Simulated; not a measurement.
# GaAs: the effect of functional

GaAs:

```
As Ga
1.0
     2.62045    0.00000    0.00000
     0.00000    5.16191    0.00000
     0.00000    0.00000    2.76449
As Ga
1 1
Direct
  0.00000 0.00000 0.00061
  0.00000 0.50000 0.64939
```

Measurements of this composition are mostly on another form, of space group No. 216.

The cell isn't the ideal one: volume scaled by 0.94.

Alike in all runs:

```yaml
Program: an electronic-structure code
Task: single point
Potentials_or_basis: all-electron LAPW, scalar-relativistic
Cutoff: 273 eV (chosen from the basis error)
Basis_error_allowed: 0.001 eV/atom
k_mesh: 10 × 5 × 9
Occupations: fermi-dirac, width 0.05 eV
Spin: no spin polarisation
```

Question: One run gave: pressure 1.9 GPa; largest force 0.11 eV/Å. Which functional did it use?
A. LDA
B. PBEsol
C. r2SCAN

Answer: C.

| functional | pressure (GPa) | largest force (eV/Å) |
| --- | --- | --- |
| LDA | -1.5 | 0.07 |
| PBEsol | 0.5 | 0.05 |
| r2SCAN | 1.9 | 0.11 |

Wall-clock times with 2 atoms in the input: LDA single point, 45 s; PBEsol single point, 46 s; r2SCAN single point, 52 s. They ran on one thread of Arm Neoverse V1. Each time covers all that its run computed. The hosts were shared, so the times are rough. The program was a development build.
